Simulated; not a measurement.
Cu3Sn: a faulty run and its cure

Someone meant to compute Cu3Sn with PBE, plane waves and PAW and wrote this input.

```yaml
crystal:
  lattice:
    - [4.32, 0.0, 0.0]
    - [0.0, 5.49, 0.0]
    - [0.0, 0.0, 4.74]
  atoms:
    - { symbol: Cu, position: [0.5, 0.0, 0.333] }
    - { symbol: Cu, position: [0.0, 0.5, 0.667] }
    - { symbol: Cu, position: [0.0, 0.25, 0.167] }
    - { symbol: Cu, position: [0.0, 0.75, 0.167] }
    - { symbol: Cu, position: [0.5, 0.75, 0.833] }
    - { symbol: Cu, position: [0.5, 0.25, 0.833] }
    - { symbol: Sn, position: [0.0, 0.0, 0.667] }
    - { symbol: Sn, position: [0.5, 0.5, 0.333] }
basis:
  ecutwfc: 420
kpoints:
  mp_grid: { grid: [1, 1, 1] }
hamiltonian:
  xc: pbe
scf:
  occupations: { method: gaussian, width: 0.1 }
output:
  forces: true
  stress: true
  eigenvalues: true
```

Command:

```bash
dft run input.yaml --threads 2 --pin off --max-ram 5120MiB --backend cpu --events-out ev --progress --plain --runs-dir out
```

Output, shortened (HF is the Harris–Foulkes energy, dr2 the density residual in eV):

```text
Pseudopotential: Cu, paw, valence charge 19, recommended cutoff 420 eV (normal)
Pseudopotential: Sn, paw, valence charge 14, recommended cutoff 420 eV (normal)
Crystal: 8 atoms, lattice volume = 112.418 Å³
Basis set: ecut = 420 eV, 2199 PW (Γ), exchange–correlation on 60×80×64 points (8 copies of the dense FFT grid, shifted against one another)
Bands: 86, of which v1, the nominal top of the filled ones, is band 71 counted from 1 (70 counted from 0)
Symmetry: 8 space group operations
Space group: Pmmn (ITA 59), of the structure as read, at distance tolerance 4.8e-5 Å
k-points: 1
Initial density: superposition of atomic densities, corrected by the library's trained network
SCF iter   1: HF=-51793.193406 eV  Δρ=1.67e-2  dr2=4.01e-1
SCF iter   2: HF=-51793.117719 eV  Δρ=7.96e-3  dr2=1.10e-1
SCF iter   3: HF=-51793.091607 eV  Δρ=4.91e-3  dr2=2.62e-2
SCF iter   4: HF=-51793.085401 eV  Δρ=1.29e-3  dr2=1.41e-3
automatic band count: iteration 4 solves 82 bands in place of 86: the levels show a gap, and the empty bands left out lie too high to hold charge; the band table lists the bands solved (type scf.n_extra_bands for more)
   ...
SCF iter   7: HF=-51793.085130 eV  Δρ=4.43e-5  dr2=1.70e-6
SCF iter   8: HF=-51793.085130 eV  Δρ=1.70e-5  dr2=3.09e-7
SCF iter   9: F=-51793.085130 eV  HF=-51793.085130 eV  Δρ=3.18e-6  dr2=8.66e-9
SCF 1 converged in 9 iterations: F = -51793.085130 eV  dr2 = 8.66e-9
SCF converged after 9 iterations
Free energy (F): -51793.085130 eV
E sigma→0 (E₀):  -51793.085130 eV
Fermi energy:    17.802460 eV
--- Forces (eV/Å), atoms counted from 1 ---
  atom   1  Cu     0.00000000     0.00000000    -1.02483627
  atom   2  Cu    -0.00000000     0.00000000     1.02483627
  atom   3  Cu     0.00000000     0.04976769    -0.71637478
  atom   4  Cu     0.00000000    -0.04976769    -0.71637478
  atom   5  Cu     0.00000000     0.04976769     0.71637478
  atom   6  Cu     0.00000000    -0.04976769     0.71637478
  atom   7  Sn     0.00000000     0.00000000    -1.00335750
  atom   8  Sn     0.00000000     0.00000000     1.00335750
--- Stress (GPa, compression-positive) ---
       35.832315       0.000000       0.000000
        0.000000      -2.066859       0.000000
        0.000000       0.000000      10.527214
  P = ⅓ Tr σ = 14.7642 GPa (147.642 kbar)
```

Task: What is the cause?
A. Lattice vectors in bohr read as angstrom
B. Too few SCF iterations allowed
C. Starting moments far too small
D. Fixed occupations on a metal
E. One k-point for a metal

Result: E. One point can't sample a Fermi surface. The cure is a converged mesh.

The change to the input:

```diff
 kpoints:
-  mp_grid: { grid: [1, 1, 1] }
+  mp_grid: { grid: [8, 8, 8] }
```

The mended run converges, with a pressure of 4.55 GPa, a largest force of 0.536 eV/Å, no gap. The faulty run's energy lay 766 meV per atom higher.

The mended run took 90 s on 2 threads of Intel(R) Xeon(R) Processor @ 2.50GHz (Skylake/Cascade Lake), with other jobs on the host, peak memory 1.1 GiB.